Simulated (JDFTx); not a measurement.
# BaO (Fm-3m) in JDFTx: notebook

Runs on BaO. Level: RPBE. Tasks: equation of state.

All numbers are computed with JDFTx 1.7.0 (patched build); they aren't measurements. Logs are shortened: lines on timing, memory, paths and dates and some standing lists are left out, and cuts for length are marked. The log counts tension as positive stress, the text compression.

### 1 The structure

It takes space group Fm-3m (No. 225, cubic). Conventional cell: a = 5.500 Å, b = 5.500 Å, c = 5.500 Å, α = 90.00°, β = 90.00°, γ = 90.00°. Ba (site symmetry m-3m) has 6 O at 2.75 Å as nearest neighbours. O (site symmetry m-3m) is surrounded by 6 Ba at 2.75 Å.

### 2 Equation of state, RPBE, 19.55 Å³/atom (volume scaled by 0.94)

BaO.in

```
lattice \
    0.0000000000     5.0906610177     5.0906610177 \
    5.0906610177     0.0000000000     5.0906610177 \
    5.0906610177     5.0906610177     0.0000000000
coords-type Cartesian
ion Ba     0.0000000000     0.0000000000     0.0000000000 1
ion O      5.0906610177     5.0906610177     5.0906610177 1

ion-species pseudo/Ba.upf
ion-species pseudo/O.upf
elec-cutoff 42 336
elec-ex-corr gga-x-rpbe gga-c-pbe
kpoint-folding 8 8 8
elec-smearing Fermi 0.0018374661
elec-n-bands 14
electronic-SCF nIterations 100 energyDiffThreshold 1e-09
electronic-minimize nIterations 30 energyDiffThreshold 1e-7
forces-output-coords Cartesian

dump-name run.$VAR
dump End Ecomponents EigStats BandEigs Kpoints Forces Stress ElecDensity Dtot KEdensity
```

Potentials or basis: PseudoDojo-SR-PBE-0.5-standard.

The run is started by

```console
$ jdftx -c 1 -i BaO.in -o BaO.out
```

The program printed:

```text
*************** JDFTx 1.7.0 (patched build) ***************

[... 9 lines left out ...]
---------- Initializing the Grid ----------
R =
[            0      5.09066      5.09066  ]
[      5.09066            0      5.09066  ]
[      5.09066      5.09066            0  ]
unit cell volume = 263.847
G =
[  -0.617129   0.617129   0.617129  ]
[   0.617129  -0.617129   0.617129  ]
[   0.617129   0.617129  -0.617129  ]
Minimum fftbox size, Smin = [  60  60  60  ]
Chosen fftbox size, S = [  60  60  60  ]

---------- Initializing tighter grid for wavefunction operations ----------
R =
[            0      5.09066      5.09066  ]
[      5.09066            0      5.09066  ]
[      5.09066      5.09066            0  ]
unit cell volume = 263.847
G =
[  -0.617129   0.617129   0.617129  ]
[   0.617129  -0.617129   0.617129  ]
[   0.617129   0.617129  -0.617129  ]
Minimum fftbox size, Smin = [  44  44  44  ]
Chosen fftbox size, S = [  48  48  48  ]

---------- Exchange Correlation functional ----------
Initialized LibXC exchange functional 'Hammer, Hansen, and Norskov'
Initialized LibXC correlation functional 'Perdew, Burke & Ernzerhof'

---------- Setting up pseudopotentials ----------
Width of ionic core gaussian charges (only for fluid interactions / plotting) set to 0

Reading pseudopotential file 'pseudo/Ba.upf':
  'Ba' pseudopotential, 'PBE' functional
  Generated using ONCVPSP code by D. R. Hamann
  10 valence electrons, 3 orbitals, 8 projectors, 1001 radial grid points, with lMax = 3
    5S    l: 0   occupation:  2.0   eigenvalue: -1.237518
    5P    l: 1   occupation:  6.0   eigenvalue: -0.688554
    6S    l: 0   occupation:  2.0   eigenvalue: -0.118700
  Core radius for overlap checks: 2.05 bohrs.

Reading pseudopotential file 'pseudo/O.upf':
  'O' pseudopotential, 'PBE' functional
  Generated using ONCVPSP code by D. R. Hamann
  6 valence electrons, 2 orbitals, 5 projectors, 936 radial grid points, with lMax = 2
    2S    l: 0   occupation:  2.0   eigenvalue: -0.880572
    2P    l: 1   occupation:  4.0   eigenvalue: -0.331869
  Core radius for overlap checks: 1.39 bohrs.

Initialized 2 species with 2 total atoms.

Folded 1 k-points by 8x8x8 to 512 k-points.

---------- Setting up k-points, bands, fillings ----------
Reduced to 29 k-points under symmetry.
Computing the number of bands and number of electrons
Calculating initial fillings.
nElectrons:  16.000000   nBands: 14   nStates: 29

----- Setting up reduced wavefunction bases (one per k-point) -----
average nbasis = 3429.256 , ideal nbasis = 3430.208

---------- Setting up ewald sum ----------
Optimum gaussian width for ewald sums = 2.312090 bohr.
Real space sum over 1331 unit cells with max indices [  5  5  5  ]
Reciprocal space sum over 2197 terms with max indices [  6  6  6  ]

---------- Allocating electronic variables ----------
Initializing wave functions:  linear combination of atomic orbitals
Note: number of bands (14) exceeds available atomic orbitals (9)
Ba pseudo-atom occupations:   s ( 2 2 )  p ( 6 )
O pseudo-atom occupations:   s ( 2 )  p ( 4 )
	FillingsUpdate:  mu: +0.698003324  nElectrons: 16.000000
LCAOMinimize: Iter:   0  F: -41.4159198837793738  |grad|_K:  1.282e-02  alpha:  1.000e+00
	FillingsUpdate:  mu: +0.615129030  nElectrons: 16.000000
LCAOMinimize: Iter:   1  F: -41.5785358297616625  |grad|_K:  8.873e-03  alpha:  1.853e-01  linmin: -2.911e-01  cgtest:  8.398e-01
LCAOMinimize: Encountered beta<0, resetting CG.
[... 21 lines of inner loops ...]
LCAOMinimize: Iter:   8  F: -41.6733566940000273  |grad|_K:  1.313e-06  alpha:  3.674e-01  linmin:  8.441e-05  cgtest: -4.178e-04
	FillingsUpdate:  mu: +0.490987953  nElectrons: 16.000000
LCAOMinimize: Iter:   9  F: -41.6733566977309096  |grad|_K:  6.565e-08  alpha:  7.612e-01  linmin: -8.016e-04  cgtest:  8.099e-03
LCAOMinimize: Converged (|Delta F|<1.000000e-06 for 2 iters).

-------- Electronic minimization -----------
Will mix electronic density at each iteration.
	FillingsUpdate:  mu: +0.490987953  nElectrons: 16.000000
	FillingsUpdate:  mu: +0.424498626  nElectrons: 16.000000
SCF: Cycle:  0   F: -41.648500560250511   dF: +2.486e-02   |Residual|: 3.031e-01   |deigs|: 2.482e-01
	FillingsUpdate:  mu: +0.379151385  nElectrons: 16.000000
SCF: Cycle:  1   F: -41.763355411568490   dF: -1.149e-01   |Residual|: 1.705e-01   |deigs|: 5.421e-02
	FillingsUpdate:  mu: +0.395640039  nElectrons: 16.000000
SCF: Cycle:  2   F: -41.800183115903152   dF: -3.683e-02   |Residual|: 2.577e-02   |deigs|: 1.927e-02
	FillingsUpdate:  mu: +0.400373869  nElectrons: 16.000000
SCF: Cycle:  3   F: -41.801290257165611   dF: -1.107e-03   |Residual|: 1.152e-02   |deigs|: 4.939e-03
	FillingsUpdate:  mu: +0.400683931  nElectrons: 16.000000
SCF: Cycle:  4   F: -41.801635144375709   dF: -3.449e-04   |Residual|: 6.527e-03   |deigs|: 3.050e-03
	FillingsUpdate:  mu: +0.401463705  nElectrons: 16.000000
SCF: Cycle:  5   F: -41.801840873055575   dF: -2.057e-04   |Residual|: 1.423e-03   |deigs|: 2.578e-03
	FillingsUpdate:  mu: +0.401627655  nElectrons: 16.000000
SCF: Cycle:  6   F: -41.801928193334362   dF: -8.732e-05   |Residual|: 9.508e-04   |deigs|: 2.281e-03
	FillingsUpdate:  mu: +0.401730803  nElectrons: 16.000000
SCF: Cycle:  7   F: -41.801977186168870   dF: -4.899e-05   |Residual|: 1.760e-03   |deigs|: 1.567e-03
	FillingsUpdate:  mu: +0.401951206  nElectrons: 16.000000
SCF: Cycle:  8   F: -41.802010110352903   dF: -3.292e-05   |Residual|: 5.553e-04   |deigs|: 9.782e-04
	FillingsUpdate:  mu: +0.401902147  nElectrons: 16.000000
SCF: Cycle:  9   F: -41.802028519786347   dF: -1.841e-05   |Residual|: 3.899e-04   |deigs|: 7.929e-04
	FillingsUpdate:  mu: +0.401902488  nElectrons: 16.000000
[... 31 lines left out ...]
	FillingsUpdate:  mu: +0.401865185  nElectrons: 16.000000
SCF: Cycle: 26   F: -41.802058142076675   dF: -1.449e-08   |Residual|: 2.956e-05   |deigs|: 1.079e-04
	FillingsUpdate:  mu: +0.401863231  nElectrons: 16.000000
SCF: Cycle: 27   F: -41.802058152877123   dF: -1.080e-08   |Residual|: 3.219e-06   |deigs|: 1.057e-04
	FillingsUpdate:  mu: +0.401863564  nElectrons: 16.000000
SCF: Cycle: 28   F: -41.802058157441664   dF: -4.565e-09   |Residual|: 6.591e-06   |deigs|: 6.883e-05
	FillingsUpdate:  mu: +0.401863290  nElectrons: 16.000000
SCF: Cycle: 29   F: -41.802058162139126   dF: -4.697e-09   |Residual|: 5.366e-06   |deigs|: 9.521e-05
	FillingsUpdate:  mu: +0.401863005  nElectrons: 16.000000
SCF: Cycle: 30   F: -41.802058164566567   dF: -2.427e-09   |Residual|: 7.400e-07   |deigs|: 8.033e-05
	FillingsUpdate:  mu: +0.401862851  nElectrons: 16.000000
SCF: Cycle: 31   F: -41.802058166640222   dF: -2.074e-09   |Residual|: 8.640e-07   |deigs|: 1.008e-04
	FillingsUpdate:  mu: +0.401862951  nElectrons: 16.000000
SCF: Cycle: 32   F: -41.802058167776885   dF: -1.137e-09   |Residual|: 2.030e-06   |deigs|: 9.521e-05
	FillingsUpdate:  mu: +0.401862941  nElectrons: 16.000000
SCF: Cycle: 33   F: -41.802058168625450   dF: -8.486e-10   |Residual|: 3.576e-06   |deigs|: 9.702e-05
	FillingsUpdate:  mu: +0.401863135  nElectrons: 16.000000
SCF: Cycle: 34   F: -41.802058169086443   dF: -4.610e-10   |Residual|: 7.603e-06   |deigs|: 8.980e-05
SCF: Converged (|Delta E|<1.000000e-09 for 2 iters).

Setting wave functions to eigenvectors of Hamiltonian

# Stress tensor in Cartesian coordinates [Eh/a0^3]:
[ -0.000376483            0            0  ]
[            0 -0.000376483            0  ]
[            0            0 -0.000376483  ]

# Ionic positions in cartesian coordinates:
ion Ba   0.000000000000000   0.000000000000000   0.000000000000000 1
ion O   5.090661017700000   5.090661017700000   5.090661017700000 1

# Forces in Cartesian coordinates:
force Ba   0.000000000000000  -0.000000000000000   0.000000000000000 1
force O  -0.000000000000000   0.000000000000000  -0.000000000000000 1

# Energy components:
   Eewald =      -37.0437741600977191
       EH =        6.9351639227064332
     Eloc =      -22.8099959139945696
      Enl =        1.3567858188302147
      Exc =      -10.9208664683618846
 Exc_core =        2.8644102979950126
       KE =       17.8162183338433415
-------------------------------------
     Etot =      -41.8020581690791744
       TS =        0.0000000000072722
-------------------------------------
        F =      -41.8020581690864432

IonicMinimize: Iter:   0  F: -41.802058169086443  |grad|_K:        nan
IonicMinimize: None of the convergence criteria satisfied after 0 iterations.

#--- Lowdin population analysis ---
# oxidation-state Ba +1.718
# oxidation-state O -1.366

Dumping 'run.eigStats' ...
	eMin: -0.588160 at state 0 ( [ +0.000000 +0.000000 +0.000000 ] spin 0 )
	HOMO: +0.366567 at state 20 ( [ +0.000000 +0.500000 +0.500000 ] spin 0 )
	mu  : +0.401863
	LUMO: +0.436089 at state 20 ( [ +0.000000 +0.500000 +0.500000 ] spin 0 )
	eMax: +0.750288 at state 28 ( [ +0.250000 +0.500000 -0.250000 ] spin 0 )
	HOMO-LUMO gap: +0.069522
	Optical gap  : +0.069522 at state 20 ( [ +0.000000 +0.500000 +0.500000 ] spin 0 )
Done!
[note: the Lowdin charges miss the electrons that lie outside the files' atomic orbitals]
[note: mu as printed may lie anywhere between the filled and the empty levels]
```

It took 7.7 min on 1 thread of Arm Neoverse N1, shared host; peak memory 0.15 GiB.

Results:

- Free energy: -1137.4920 eV
- Pressure: 11.1 GPa
- Band gap on the k mesh: 1.89 eV, direct

Caveat: the potentials were made for another functional, which shifts forces and pressure; spin-orbit coupling is left out, which moves the levels of the heavy elements.

### 3 Equation of state, RPBE, 19.97 Å³/atom (volume scaled by 0.96)

BaO.in

```
lattice \
    0.0000000000     5.1265119244     5.1265119244 \
    5.1265119244     0.0000000000     5.1265119244 \
    5.1265119244     5.1265119244     0.0000000000
coords-type Cartesian
ion Ba     0.0000000000     0.0000000000     0.0000000000 1
ion O      5.1265119244     5.1265119244     5.1265119244 1

ion-species pseudo/Ba.upf
ion-species pseudo/O.upf
elec-cutoff 42 336
elec-ex-corr gga-x-rpbe gga-c-pbe
kpoint-folding 8 8 8
elec-smearing Fermi 0.0018374661
elec-n-bands 14
electronic-SCF nIterations 100 energyDiffThreshold 1e-09
electronic-minimize nIterations 30 energyDiffThreshold 1e-7
forces-output-coords Cartesian

dump-name run.$VAR
dump End Ecomponents EigStats BandEigs Kpoints Forces Stress
```

Potentials or basis: PseudoDojo-SR-PBE-0.5-standard.

The run is started by

```console
$ jdftx -c 1 -i BaO.in -o BaO.out
```

It took 8.2 min on 1 thread of Arm Neoverse N1, shared host; peak memory 0.14 GiB.

Results (log left out):

| Quantity | Value |
| --- | --- |
| Free energy | -1137.5437 eV |
| Pressure | 8.9 GPa |
| Band gap on the k mesh | 1.98 eV, direct |

Caveat: the potentials were made for another functional, which shifts forces and pressure; spin-orbit coupling is left out, which moves the levels of the heavy elements.

### 4 Equation of state, RPBE, 20.38 Å³/atom (volume scaled by 0.98)

Changes to BaO.in since step 3:

```diff
@@ -1,8 +1,8 @@
 lattice \
-    0.0000000000     5.1265119244     5.1265119244 \
-    5.1265119244     0.0000000000     5.1265119244 \
-    5.1265119244     5.1265119244     0.0000000000
+    0.0000000000     5.1618682961     5.1618682961 \
+    5.1618682961     0.0000000000     5.1618682961 \
+    5.1618682961     5.1618682961     0.0000000000
 coords-type Cartesian
 ion Ba     0.0000000000     0.0000000000     0.0000000000 1
-ion O      5.1265119244     5.1265119244     5.1265119244 1
+ion O      5.1618682961     5.1618682961     5.1618682961 1
```

The run is started by

```console
$ jdftx -c 1 -i BaO.in -o BaO.out
```

Wall time 7.8 min (1 thread of Arm Neoverse N1, shared host); peak memory 0.15 GiB.

The run converged. Its results:

```
Free energy            : -1137.5845 eV
Pressure               : 6.9 GPa
Band gap on the k mesh : 2.06 eV, direct
```

Caveat: the potentials were made for another functional, which shifts forces and pressure; spin-orbit coupling is left out, which moves the levels of the heavy elements.

### 5 Equation of state, RPBE, 20.80 Å³/atom

Changes to BaO.in since step 4:

```diff
@@ -1,8 +1,8 @@
 lattice \
-    0.0000000000     5.1618682961     5.1618682961 \
-    5.1618682961     0.0000000000     5.1618682961 \
-    5.1618682961     5.1618682961     0.0000000000
+    0.0000000000     5.1967468427     5.1967468427 \
+    5.1967468427     0.0000000000     5.1967468427 \
+    5.1967468427     5.1967468427     0.0000000000
 coords-type Cartesian
 ion Ba     0.0000000000     0.0000000000     0.0000000000 1
-ion O      5.1618682961     5.1618682961     5.1618682961 1
+ion O      5.1967468427     5.1967468427     5.1967468427 1
```

The run is started by

```console
$ jdftx -c 1 -i BaO.in -o BaO.out
```

Run time: 8 min. Hardware: 1 thread of Arm Neoverse N1, shared host; peak memory 0.15 GiB.

Results (log left out):

* Free energy: -1137.6156 eV
* Pressure: 5.1 GPa
* Band gap on the k mesh: 2.13 eV, direct

Caveat: the potentials were made for another functional, which shifts forces and pressure; spin-orbit coupling is left out, which moves the levels of the heavy elements.

### 6 Equation of state, RPBE, 21.21 Å³/atom (volume scaled by 1.02)

Changes to BaO.in since step 5:

```diff
@@ -1,8 +1,8 @@
 lattice \
-    0.0000000000     5.1967468427     5.1967468427 \
-    5.1967468427     0.0000000000     5.1967468427 \
-    5.1967468427     5.1967468427     0.0000000000
+    0.0000000000     5.2311633877     5.2311633877 \
+    5.2311633877     0.0000000000     5.2311633877 \
+    5.2311633877     5.2311633877     0.0000000000
 coords-type Cartesian
 ion Ba     0.0000000000     0.0000000000     0.0000000000 1
-ion O      5.1967468427     5.1967468427     5.1967468427 1
+ion O      5.2311633877     5.2311633877     5.2311633877 1
```

Potentials or basis: PseudoDojo-SR-PBE-0.5-standard.

The run is started by

```console
$ jdftx -c 1 -i BaO.in -o BaO.out
```

It took 7.9 min on 1 thread of Arm Neoverse N1, shared host; peak memory 0.15 GiB.

The run converged. Its results:

| Item | Value |
| --- | --- |
| Free energy | -1137.6380 eV |
| Pressure | 3.5 GPa |
| Band gap on the k mesh | 2.19 eV, direct |

Caveat: the potentials were made for another functional, which shifts forces and pressure; spin-orbit coupling is left out, which moves the levels of the heavy elements.

### 7 Equation of state, RPBE, 21.63 Å³/atom (volume scaled by 1.04)

Changes to BaO.in since step 6:

```diff
@@ -1,8 +1,8 @@
 lattice \
-    0.0000000000     5.2311633877     5.2311633877 \
-    5.2311633877     0.0000000000     5.2311633877 \
-    5.2311633877     5.2311633877     0.0000000000
+    0.0000000000     5.2651329330     5.2651329330 \
+    5.2651329330     0.0000000000     5.2651329330 \
+    5.2651329330     5.2651329330     0.0000000000
 coords-type Cartesian
 ion Ba     0.0000000000     0.0000000000     0.0000000000 1
-ion O      5.2311633877     5.2311633877     5.2311633877 1
+ion O      5.2651329330     5.2651329330     5.2651329330 1
```

The run is started by

```console
$ jdftx -c 1 -i BaO.in -o BaO.out
```

Wall time 7.7 min (1 thread of Arm Neoverse N1, shared host); peak memory 0.15 GiB.

The run converged. Its results:

```yaml
Free_energy: -1137.6524 eV
Pressure: 2.1 GPa
Band_gap_on_the_k_mesh: 2.25 eV, direct
```

Caveat: the potentials were made for another functional, which shifts forces and pressure; spin-orbit coupling is left out, which moves the levels of the heavy elements.

### 8 Equation of state, RPBE, 22.04 Å³/atom (volume scaled by 1.06)

Changes to BaO.in since step 7:

```diff
@@ -1,8 +1,8 @@
 lattice \
-    0.0000000000     5.2651329330     5.2651329330 \
-    5.2651329330     0.0000000000     5.2651329330 \
-    5.2651329330     5.2651329330     0.0000000000
+    0.0000000000     5.2986697158     5.2986697158 \
+    5.2986697158     0.0000000000     5.2986697158 \
+    5.2986697158     5.2986697158     0.0000000000
 coords-type Cartesian
 ion Ba     0.0000000000     0.0000000000     0.0000000000 1
-ion O      5.2651329330     5.2651329330     5.2651329330 1
+ion O      5.2986697158     5.2986697158     5.2986697158 1
```

The run is started by

```console
$ jdftx -c 1 -i BaO.in -o BaO.out
```

Run time: 7.8 min. Hardware: 1 thread of Arm Neoverse N1, shared host; peak memory 0.16 GiB.

Results (log left out):

```yaml
Free_energy: -1137.6598 eV
Pressure: 0.8 GPa
Band_gap_on_the_k_mesh: 2.31 eV, direct
```

Caveat: the potentials were made for another functional, which shifts forces and pressure; spin-orbit coupling is left out, which moves the levels of the heavy elements.

### 9 Equation of state, RPBE

Potentials or basis: PseudoDojo-SR-PBE-0.5-standard.

This step only gathers the single runs of the series.

What came out:

```yaml
Equilibrium_volume: "22.32 Å³/atom (rough: see the caveat)"
Bulk_modulus: 61 GPa (rough)
```

Energy against volume, from the lowest point:
| volume (Å³/atom) | energy (meV/atom) |
| --- | --- |
| 19.549 | 83.91 |
| 19.965 | 58.03 |
| 20.381 | 37.64 |
| 20.797 | 22.08 |
| 21.213 | 10.90 |
| 21.629 | 3.67 |
| 22.045 | 0.00 |

Caveat: the minimum lies near or beyond the end of the volumes run; the potentials were made for another functional, which shifts forces and pressure.
